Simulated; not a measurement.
## CaF$_{2}$: moving F off its site

CaF$_{2}$, Fm-3m, a = 5.439 Å. The program: r2SCAN, PAW, 500 eV, Γ-centred 4×4×4 mesh on 12 atoms, Gaussian smearing 0.05 eV; no spin polarisation.

```
CELL_PARAMETERS angstrom
5.43890 0.00000 0.00000
0.00000 -5.43890 0.00000
0.00000 0.00000 -5.43890
ATOMIC_POSITIONS crystal
Ca 0.00000 0.00000 0.00000
Ca 0.50000 0.50000 0.00000
Ca 0.50000 0.00000 0.50000
Ca 0.00000 0.50000 0.50000
F 0.25000 0.25000 0.25000
F 0.75000 0.75000 0.25000
F 0.75000 0.25000 0.75000
F 0.25000 0.75000 0.75000
F 0.75000 0.75000 0.75000
F 0.25000 0.25000 0.75000
F 0.25000 0.75000 0.25000
F 0.75000 0.25000 0.25000
```

Atom 5 (F) moves by x along the unit vector (0.000, 0.000, 1.000), with its periodic images; all else is held. y is the free energy of the cell over the start, F the force along the path summed over the moved atoms. Symmetry makes y even in x.

| x (Å) | y (meV) | F (eV/Å) |
| --- | --- | --- |
| -0.450 | ? | ? |
| -0.150 | 60.3 | 0.81 |
| 0.000 | 0.0 | 0.00 |
| 0.075 | 15.0 | -0.40 |
| 0.225 | 137.0 | -1.24 |
| 0.300 | 246.8 | -1.69 |
| 0.375 | 392.1 | -2.19 |

Q: Fit y = c2 x² + c4 x⁴ to the energies of the other rows, give the force constant, and predict energy and force of the missing row.

A: Least squares on the rows shown. y = 2660.1 x² + 911.84 x⁴. The force constant is 2 c2 = 5.32 eV/Å² (for all images moving together, not for a lone atom). The force −dy/dx at the missing row is 2.73 eV/Å (computed 2.74). At x = -0.450 the fit asked for gives 576.1 meV. The run gave 576.5 meV, so the fit is 0.4 meV too low, a small miss on the scale of the series. The form still works here, 20 % of the fitted range beyond its end.

Cost: 7 runs of about 3.6 core-minutes in all, on Arm Neoverse V2 (shared hosts).

The fluoride ion sits in a single, nearly harmonic well along this cube axis, with no sign of an off-centre minimum over the range sampled. The positive quartic term makes the well stiffen slightly, but it remains a minor part of the energy even at the largest displacement.

In a point-ion picture, the Coulomb field supplies no restoring curvature at a site of cubic symmetry, so the stiffness probably comes from short-range repulsion between closed shells. Moving either way brings the ion closer to two of its four Ca neighbours and to the next fluoride along the axis, and the steep rise of overlap repulsion would account for the hardening.

The evenness belongs to this direction, not to the site as a whole. A tetrahedral site lacks inversion and allows a cubic term that vanishes along the cube axes but not along the body diagonals, where moving towards a Ca ion differs from moving towards the empty cube centre. The fit therefore doesn't capture the leading anharmonicity of the fluoride site.
